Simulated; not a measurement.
## Sensitivity of the gradients in Ba₆Y₂Ti₄O₁₇ to the input

Cell: a computed structure from the Materials Project (it need not be an observed phase), atoms as given.

```cif
data_Ba6Y2Ti4O17
_symmetry_space_group_name_H-M 'P6_3/mmc'
_symmetry_Int_Tables_number 194
_cell_length_a 6.0023
_cell_length_b 6.0023
_cell_length_c 30.0197
_cell_angle_alpha 90.000
_cell_angle_beta 90.000
_cell_angle_gamma 120.000
loop_
_atom_site_label
_atom_site_type_symbol
_atom_site_symmetry_multiplicity
_atom_site_Wyckoff_symbol
_atom_site_fract_x
_atom_site_fract_y
_atom_site_fract_z
Ba1 Ba 4 f 0.3333 0.6667 0.3155
Ba3 Ba 4 f 0.3333 0.6667 0.9104
Ba7 Ba 2 a 0.0000 0.0000 0.0000
Ba10 Ba 2 b 0.0000 0.0000 0.7500
Y Y 4 e 0.0000 0.0000 0.1269
Ti17 Ti 4 f 0.3333 0.6667 0.7962
Ti21 Ti 4 f 0.3333 0.6667 0.0547
O25 O 6 h 0.9632 0.4816 0.2500
O31 O 12 k 0.1758 0.8242 0.8303
O43 O 12 k 0.8318 0.1682 0.9226
O49 O 4 f 0.6667 0.3333 0.4956
```

One atom of each set is listed.

Reference run. Method: Kohn–Sham DFT, PBE, plane waves and PAW, scalar-relativistic, 420 eV cutoff, Γ-centred 4×4×1 k-points, Fermi–Dirac smearing 0.02 eV.

Q: The input is changed as follows: `basis.ecutwfc`: not typed → 36.7 Ry; `hamiltonian.xc`: pbe → pbesol. What happens to V_zz (10²¹ V/m²) and η?

A: 

```json
{"site": "Ba1", "V_zz reference": "6.05", "η reference": "0.00", "V_zz changed": "5.82", "η changed": "0.00"}
{"site": "Ba3", "V_zz reference": "-13.74", "η reference": "0.00", "V_zz changed": "-13.73", "η changed": "0.00"}
{"site": "Ba7", "V_zz reference": "-13.99", "η reference": "0.00", "V_zz changed": "-13.58", "η changed": "0.00"}
{"site": "Ba10", "V_zz reference": "3.71", "η reference": "0.00", "V_zz changed": "3.67", "η changed": "0.00"}
{"site": "Y", "V_zz reference": "-3.99", "η reference": "0.00", "V_zz changed": "-3.92", "η changed": "0.00"}
{"site": "Ti17", "V_zz reference": "-0.61", "η reference": "0.00", "V_zz changed": "-0.58", "η changed": "0.00"}
{"site": "Ti21", "V_zz reference": "-3.08", "η reference": "0.00", "V_zz changed": "-3.04", "η changed": "0.00"}
{"site": "O25", "V_zz reference": "-1.66", "η reference": "0.98", "V_zz changed": "1.57", "η changed": "0.98"}
{"site": "O31", "V_zz reference": "-0.82", "η reference": "0.31", "V_zz changed": "-0.95", "η changed": "0.31"}
{"site": "O43", "V_zz reference": "0.86", "η reference": "0.61", "V_zz changed": "0.95", "η changed": "0.68"}
{"site": "O49", "V_zz reference": "-1.57", "η reference": "0.00", "V_zz changed": "-1.76", "η changed": "0.00"}
```

The largest change of V_zz along a kept axis is on Ba7, from -13.99 to -13.58. In per cent, |V_zz| changes by -4 to 0 on Ba, -2 on Y, -5 to -1 on Ti, +10 to +15 on O (all sites that start above 0.5, bar those whose gradient vanishes or changes sign or whose main axis turns by over 40°). On O25 the largest principal value lies along another axis in the second run, so the two V_zz can't be compared directly. At these positions the changed run has forces up to 0.3 eV/Å, so its atoms aren't at their own equilibrium. Its pressure is -6 GPa, against -2 GPa in the reference run. SCF iterations: 8 and 8.

On the reference run: Without spin–orbit coupling (the program notes it for Ba and Y) the gradients can shift by some per cent, and by up to a factor of two, as the program warns.

Cost: of two timed runs behind this (inputs of 58 atoms), the shorter took 78 s of wall time and the longer 95 s, on one thread of Intel Xeon Gold 6455B (Sapphire Rapids). Launch command: `dft run input.yaml --threads 1 --pin off --max-ram 3072MiB --backend cpu --events-out ev --progress --plain --runs-dir out`. The hosts were shared, so the times are rough. The program was a development build.
